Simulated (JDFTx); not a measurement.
# CsAu (Pm-3m) in JDFTx: reference runs

Aim: a first look at CsAu with PBEsol, on the cell as given and on a disturbed one.

All numbers are computed with JDFTx 1.7.0 (patched build); they aren't measurements. Logs are shortened: lines on timing, memory, paths and dates and some standing lists are left out, and cuts for length are marked. The log counts tension as positive stress, the text compression.

## 1. Starting point

The structure is cubic, space group Pm-3m (No. 221). The conventional cell has a = 4.258 Å, b = 4.258 Å, c = 4.258 Å, α = 90.00°, β = 90.00°, γ = 90.00°. Au (site symmetry m-3m) is surrounded by 8 Cs at 3.69 Å. Cs (site symmetry m-3m) has 8 Au at 3.69 Å as nearest neighbours.

## 2. Single point, PBEsol

CsAu.in

```
lattice \
    8.0464538387     0.0000000000     0.0000000000 \
    0.0000000000     8.0464538387     0.0000000000 \
    0.0000000000     0.0000000000     8.0464538387
coords-type Lattice
ion Au     0.0000000000     0.0000000000     0.0000000000 1
ion Cs     0.5000000000     0.5000000000     0.5000000000 1

ion-species pseudo/Au.upf
ion-species pseudo/Cs.upf
elec-cutoff 38 304
elec-ex-corr gga-PBEsol
kpoint-folding 6 6 6
elec-smearing Fermi 0.0018374661
elec-n-bands 21
electronic-SCF nIterations 100 energyDiffThreshold 1e-09
electronic-minimize nIterations 30 energyDiffThreshold 1e-7
converge-empty-states yes
forces-output-coords Cartesian

dump-name run.$VAR
dump End Ecomponents EigStats BandEigs Kpoints Forces Stress
```

Potentials or basis: PseudoDojo-SR-PBEsol-0.4.1-standard with smoothed tails.

On the command line:

```console
$ jdftx -c 1 -i CsAu.in -o CsAu.out
```

The program printed:

```text
*************** JDFTx 1.7.0 (patched build) ***************

Input parsed successfully to the following command list (including defaults):
[... the input with its defaults ...]

---------- Setting up symmetries ----------

Found 48 point-group symmetries of the bravais lattice
Found 48 space-group symmetries with basis
Applied RMS atom displacement 0 bohrs to make symmetries exact.

---------- Initializing the Grid ----------
R =
[      8.04645            0            0  ]
[            0      8.04645            0  ]
[            0            0      8.04645  ]
unit cell volume = 520.971
G =
[   0.780864          0          0  ]
[          0   0.780864          0  ]
[          0          0   0.780864  ]
Minimum fftbox size, Smin = [  64  64  64  ]
Chosen fftbox size, S = [  64  64  64  ]

---------- Initializing tighter grid for wavefunction operations ----------
R =
[      8.04645            0            0  ]
[            0      8.04645            0  ]
[            0            0      8.04645  ]
unit cell volume = 520.971
G =
[   0.780864          0          0  ]
[          0   0.780864          0  ]
[          0          0   0.780864  ]
Minimum fftbox size, Smin = [  48  48  48  ]
Chosen fftbox size, S = [  48  48  48  ]

---------- Exchange Correlation functional ----------
Initalized PBEsol GGA exchange.
Initalized PBEsol GGA correlation.

---------- Setting up pseudopotentials ----------
Width of ionic core gaussian charges (only for fluid interactions / plotting) set to 0

Reading pseudopotential file 'pseudo/Au.upf':
  'Au' pseudopotential, 'PBESOL' functional
  Generated using ONCVPSP code by D. R. Hamann
  19 valence electrons, 4 orbitals, 7 projectors, 1001 radial grid points, with lMax = 3
    5S    l: 0   occupation:  2.0   eigenvalue: -3.985004
    5P    l: 1   occupation:  6.0   eigenvalue: -2.197789
    5D    l: 2   occupation: 10.0   eigenvalue: -0.253637
    6S    l: 0   occupation:  1.0   eigenvalue: -0.213166
  Core radius for overlap checks: 1.57 bohrs.

Reading pseudopotential file 'pseudo/Cs.upf':
  'Cs' pseudopotential, 'PBESOL' functional
  Generated using ONCVPSP code by D. R. Hamann
  9 valence electrons, 3 orbitals, 8 projectors, 1001 radial grid points, with lMax = 3
    5S    l: 0   occupation:  2.0   eigenvalue: -0.984456
    5P    l: 1   occupation:  6.0   eigenvalue: -0.497784
    6S    l: 0   occupation:  1.0   eigenvalue: -0.076577
  WARNING: large normalization error in atomic orbital 2s (integral: 0.963582).
  Core radius for overlap checks: 2.04 bohrs.

Initialized 2 species with 2 total atoms.

Folded 1 k-points by 6x6x6 to 216 k-points.

---------- Setting up k-points, bands, fillings ----------
Reduced to 20 k-points under symmetry.
Computing the number of bands and number of electrons
Calculating initial fillings.
nElectrons:  28.000000   nBands: 21   nStates: 20

----- Setting up reduced wavefunction bases (one per k-point) -----
average nbasis = 5827.301 , ideal nbasis = 5828.851

---------- Setting up ewald sum ----------
Optimum gaussian width for ewald sums = 2.859848 bohr.
Real space sum over 1331 unit cells with max indices [  5  5  5  ]
Reciprocal space sum over 2197 terms with max indices [  6  6  6  ]

---------- Allocating electronic variables ----------
Initializing wave functions:  linear combination of atomic orbitals
Note: number of bands (21) exceeds available atomic orbitals (15)
Au pseudo-atom occupations:   s ( 2 1 )  p ( 6 )  d ( 10 )
Cs pseudo-atom occupations:   s ( 2 1 )  p ( 6 )
	FillingsUpdate:  mu: +0.318359972  nElectrons: 28.000000
LCAOMinimize: Iter:   0  F: -158.4054131835279691  |grad|_K:  8.088e-04  alpha:  1.000e+00
	FillingsUpdate:  mu: +0.313802164  nElectrons: 28.000000
LCAOMinimize: Iter:   1  F: -158.4072355733336224  |grad|_K:  9.602e-05  alpha:  6.009e-01  linmin: -3.033e-02  cgtest:  1.966e-01
LCAOMinimize: Encountered beta<0, resetting CG.
	FillingsUpdate:  mu: +0.313934809  nElectrons: 28.000000
LCAOMinimize: Iter:   2  F: -158.4072696086498979  |grad|_K:  1.233e-05  alpha:  8.347e-01  linmin: -8.495e-03  cgtest:  6.324e-02
	FillingsUpdate:  mu: +0.313861824  nElectrons: 28.000000
LCAOMinimize: Iter:   3  F: -158.4072700289224258  |grad|_K:  1.847e-06  alpha:  6.238e-01  linmin:  3.793e-04  cgtest: -2.829e-02
	FillingsUpdate:  mu: +0.313864330  nElectrons: 28.000000
LCAOMinimize: Iter:   4  F: -158.4072700424425761  |grad|_K:  7.657e-08  alpha:  8.990e-01  linmin: -2.187e-04  cgtest:  7.835e-03
LCAOMinimize: Converged (|Delta F|<1.000000e-06 for 2 iters).

-------- Electronic minimization -----------
Will mix electronic density at each iteration.
	FillingsUpdate:  mu: +0.313864330  nElectrons: 28.000000
	FillingsUpdate:  mu: +0.283775379  nElectrons: 28.000000
SCF: Cycle:  0   F: -158.420464242604709   dF: -1.319e-02   |Residual|: 7.645e-02   |deigs|: 1.928e-01
	FillingsUpdate:  mu: +0.275550709  nElectrons: 28.000000
SCF: Cycle:  1   F: -158.438814874425759   dF: -1.835e-02   |Residual|: 2.514e-02   |deigs|: 2.802e-02
	FillingsUpdate:  mu: +0.274459971  nElectrons: 28.000000
SCF: Cycle:  2   F: -158.438991023431782   dF: -1.761e-04   |Residual|: 1.363e-02   |deigs|: 1.781e-03
	FillingsUpdate:  mu: +0.272627271  nElectrons: 28.000000
SCF: Cycle:  3   F: -158.439074553674715   dF: -8.353e-05   |Residual|: 4.187e-03   |deigs|: 1.582e-03
	FillingsUpdate:  mu: +0.271970801  nElectrons: 28.000000
SCF: Cycle:  4   F: -158.439057932231378   dF: +1.662e-05   |Residual|: 6.440e-03   |deigs|: 2.680e-03
	FillingsUpdate:  mu: +0.272075910  nElectrons: 28.000000
SCF: Cycle:  5   F: -158.439116386210287   dF: -5.845e-05   |Residual|: 1.503e-03   |deigs|: 1.182e-03
	FillingsUpdate:  mu: +0.272134677  nElectrons: 28.000000
SCF: Cycle:  6   F: -158.439122564196225   dF: -6.178e-06   |Residual|: 8.911e-04   |deigs|: 2.093e-04
	FillingsUpdate:  mu: +0.272138155  nElectrons: 28.000000
SCF: Cycle:  7   F: -158.439125840102179   dF: -3.276e-06   |Residual|: 2.588e-04   |deigs|: 2.181e-04
	FillingsUpdate:  mu: +0.272131130  nElectrons: 28.000000
SCF: Cycle:  8   F: -158.439127583697541   dF: -1.744e-06   |Residual|: 2.130e-04   |deigs|: 6.411e-05
	FillingsUpdate:  mu: +0.272112799  nElectrons: 28.000000
SCF: Cycle:  9   F: -158.439128826250112   dF: -1.243e-06   |Residual|: 3.580e-05   |deigs|: 1.550e-04
	FillingsUpdate:  mu: +0.272104374  nElectrons: 28.000000
SCF: Cycle: 10   F: -158.439129456466333   dF: -6.302e-07   |Residual|: 1.108e-04   |deigs|: 7.895e-05
	FillingsUpdate:  mu: +0.272113383  nElectrons: 28.000000
SCF: Cycle: 11   F: -158.439129979772162   dF: -5.233e-07   |Residual|: 3.062e-05   |deigs|: 1.016e-04
	FillingsUpdate:  mu: +0.272112414  nElectrons: 28.000000
SCF: Cycle: 12   F: -158.439130149681091   dF: -1.699e-07   |Residual|: 3.755e-05   |deigs|: 5.977e-05
	FillingsUpdate:  mu: +0.272111537  nElectrons: 28.000000
SCF: Cycle: 13   F: -158.439130349986357   dF: -2.003e-07   |Residual|: 2.960e-05   |deigs|: 8.080e-05
	FillingsUpdate:  mu: +0.272110656  nElectrons: 28.000000
SCF: Cycle: 14   F: -158.439130425755252   dF: -7.577e-08   |Residual|: 2.877e-05   |deigs|: 7.574e-05
	FillingsUpdate:  mu: +0.272110811  nElectrons: 28.000000
SCF: Cycle: 15   F: -158.439130502546305   dF: -7.679e-08   |Residual|: 3.231e-05   |deigs|: 5.156e-05
	FillingsUpdate:  mu: +0.272111268  nElectrons: 28.000000
SCF: Cycle: 16   F: -158.439130533469296   dF: -3.092e-08   |Residual|: 4.000e-05   |deigs|: 2.189e-05
	FillingsUpdate:  mu: +0.272109440  nElectrons: 28.000000
SCF: Cycle: 17   F: -158.439130564698928   dF: -3.123e-08   |Residual|: 2.281e-05   |deigs|: 5.289e-05
	FillingsUpdate:  mu: +0.272109342  nElectrons: 28.000000
SCF: Cycle: 18   F: -158.439130574670600   dF: -9.972e-09   |Residual|: 2.597e-05   |deigs|: 2.408e-05
	FillingsUpdate:  mu: +0.272107650  nElectrons: 28.000000
SCF: Cycle: 19   F: -158.439130587046236   dF: -1.238e-08   |Residual|: 2.202e-05   |deigs|: 2.576e-05
	FillingsUpdate:  mu: +0.272108740  nElectrons: 28.000000
SCF: Cycle: 20   F: -158.439130590952857   dF: -3.907e-09   |Residual|: 1.447e-05   |deigs|: 1.161e-05
	FillingsUpdate:  mu: +0.272108692  nElectrons: 28.000000
SCF: Cycle: 21   F: -158.439130595670463   dF: -4.718e-09   |Residual|: 1.304e-05   |deigs|: 2.093e-05
	FillingsUpdate:  mu: +0.272108129  nElectrons: 28.000000
SCF: Cycle: 22   F: -158.439130597980352   dF: -2.310e-09   |Residual|: 9.109e-06   |deigs|: 2.005e-05
	FillingsUpdate:  mu: +0.272107784  nElectrons: 28.000000
SCF: Cycle: 23   F: -158.439130599731072   dF: -1.751e-09   |Residual|: 8.817e-06   |deigs|: 1.320e-05
	FillingsUpdate:  mu: +0.272106793  nElectrons: 28.000000
SCF: Cycle: 24   F: -158.439130600611577   dF: -8.805e-10   |Residual|: 3.636e-06   |deigs|: 7.375e-06
	FillingsUpdate:  mu: +0.272106765  nElectrons: 28.000000
SCF: Cycle: 25   F: -158.439130601321011   dF: -7.094e-10   |Residual|: 3.595e-06   |deigs|: 1.233e-05
SCF: Converged (|Delta E|<1.000000e-09 for 2 iters).

Setting wave functions to eigenvectors of Hamiltonian
Converging empty states (this may take a while):
EmptyStates: None of the convergence criteria satisfied.
|deigs|: 1.161e-04

# Stress tensor in Cartesian coordinates [Eh/a0^3]:
[  3.04212e-05            0            0  ]
[            0  3.04212e-05            0  ]
[            0            0  3.04212e-05  ]

# Ionic positions in lattice coordinates:
ion Au   0.000000000000000   0.000000000000000   0.000000000000000 1
ion Cs   0.500000000000000   0.500000000000000   0.500000000000000 1

# Forces in Cartesian coordinates:
force Au   0.000000000000000   0.000000000000000   0.000000000000000 1
force Cs   0.000000000000000   0.000000000000000   0.000000000000000 1

# Energy components:
   Eewald =      -94.9702576015116193
       EH =       50.2587268760109467
     Eloc =     -147.5554076127150722
      Enl =        5.7415367028011994
      Exc =      -31.9299047808835859
 Exc_core =       12.3659329444017452
       KE =       47.6502429437635442
-------------------------------------
     Etot =     -158.4391305281328357
       TS =        0.0000000731881708
-------------------------------------
        F =     -158.4391306013210112

IonicMinimize: Iter:   0  F: -158.439130601321011  |grad|_K:  1.070e-41
IonicMinimize: Converged (|grad|_K<1.000000e-04).

#--- Lowdin population analysis ---
# oxidation-state Au -0.547
# oxidation-state Cs +0.647

Dumping 'run.eigStats' ...
	eMin: -3.555757 at state 1 ( [ +0.000000 +0.000000 +0.166667 ] spin 0 )
	HOMO: +0.256592 at state 19 ( [ +0.500000 +0.500000 +0.500000 ] spin 0 )
	mu  : +0.272107
	LUMO: +0.289641 at state 3 ( [ +0.000000 +0.000000 +0.500000 ] spin 0 )
	eMax: +0.651025 at state 16 ( [ +0.333333 +0.333333 +0.333333 ] spin 0 )
	HOMO-LUMO gap: +0.033049
	Optical gap  : +0.056519 at state 19 ( [ +0.500000 +0.500000 +0.500000 ] spin 0 )
WARNING: the last solve of the electrons (or of bands or displaced states from it) ended unconverged.
Done!
[note: mu as printed may lie anywhere between the filled and the empty levels]
```

It took 1.7 min on 1 thread of Intel Xeon 6975P-C (Granite Rapids), shared host; peak memory 0.2 GiB.

Results:

```yaml
Free_energy: -4311.3484 eV
Pressure: -0.9 GPa
Band_gap_on_the_k_mesh: 0.90 eV, indirect (least direct gap 1.54 eV)
Loewdin_charges: Au -0.55; Cs +0.65 e
```

Levels at points of the mesh, in eV from the valence-band top:
```tsv
k point	band 10	band 11	band 12	band 13	band 14	band 15	band 16	band 17	band 18	band 19
(0.00, 0.00, 0.00)	-2.49	-2.49	-2.07	-2.07	-2.07	4.02	4.02	6.46	6.46	6.46
(0.00, 0.00, 0.50)	-2.10	-2.05	-2.05	-2.04	-0.88	0.90	3.99	4.47	4.47	8.12
(0.00, 0.50, 0.50)	-2.39	-2.24	-2.24	-1.85	-1.15	3.51	3.51	4.45	6.78	6.78
(0.50, 0.50, 0.50)	-2.05	-2.05	-1.84	-1.84	0.00	1.54	1.54	1.54	8.95	8.95
```

Caveat: the empty levels aren't tightly converged; spin-orbit coupling is left out, which moves the levels of the heavy elements.

## 3. Single point, PBEsol (atoms moved at random, drawn with an rms of 0.05 Å)

CsAu.in: that of step 2 with these lines changed.

```diff
@@ -5,4 +5,4 @@
 coords-type Lattice
-ion Au     0.0000000000     0.0000000000     0.0000000000 1
-ion Cs     0.5000000000     0.5000000000     0.5000000000 1
+ion Au    -0.0094230000    -0.0049840000     0.0034270000 1
+ion Cs     0.5016860000     0.5057980000     0.4897180000 1
```

Potentials or basis: PseudoDojo-SR-PBEsol-0.4.1-standard with smoothed tails.

On the command line:

```console
$ jdftx -c 1 -i CsAu.in -o CsAu.out
```

Run time: 10 min. Hardware: 1 thread of Intel Xeon 6975P-C (Granite Rapids), shared host; peak memory 0.85 GiB.

It converged, with:

| Property | Result |
| --- | --- |
| Free energy | -4311.3456 eV |
| Pressure | -0.9 GPa |
| Largest force | 0.064 eV/Å |
| Band gap on the k mesh | 0.92 eV, indirect (least direct gap 1.55 eV) |
| Loewdin charges | Au -0.55; Cs +0.65 e |

Forces on the atoms (eV/Å):
```
Au   0.034  0.034 -0.043
Cs  -0.035 -0.034  0.043
```

Levels at points of the mesh, in eV from the valence-band top:
| k point | band 12 | band 13 | band 14 | band 15 | band 16 | band 17 |
| --- | --- | --- | --- | --- | --- | --- |
| (0.00, 0.00, 0.00) | -2.06 | -2.06 | -2.06 | 4.02 | 4.02 | 6.47 |
| (0.00, 0.00, 0.50) | -2.04 | -2.03 | -0.87 | 0.92 | 4.01 | 4.49 |
| (0.00, 0.50, 0.00) | -2.04 | -2.03 | -0.87 | 0.92 | 4.01 | 4.49 |
| (0.00, 0.50, 0.50) | -2.23 | -1.84 | -1.13 | 3.51 | 3.52 | 4.47 |
| (0.50, 0.00, 0.00) | -2.04 | -2.03 | -0.87 | 0.92 | 4.01 | 4.49 |
| (0.50, 0.00, 0.50) | -2.23 | -1.84 | -1.13 | 3.51 | 3.52 | 4.47 |
| (0.50, 0.50, 0.00) | -2.22 | -1.84 | -1.13 | 3.51 | 3.52 | 4.47 |
| (0.50, 0.50, 0.50) | -1.83 | -1.83 | 0.00 | 1.55 | 1.55 | 1.57 |

Caveat: the empty levels aren't tightly converged; spin-orbit coupling is left out, which moves the levels of the heavy elements. A k mesh can miss the band edges.
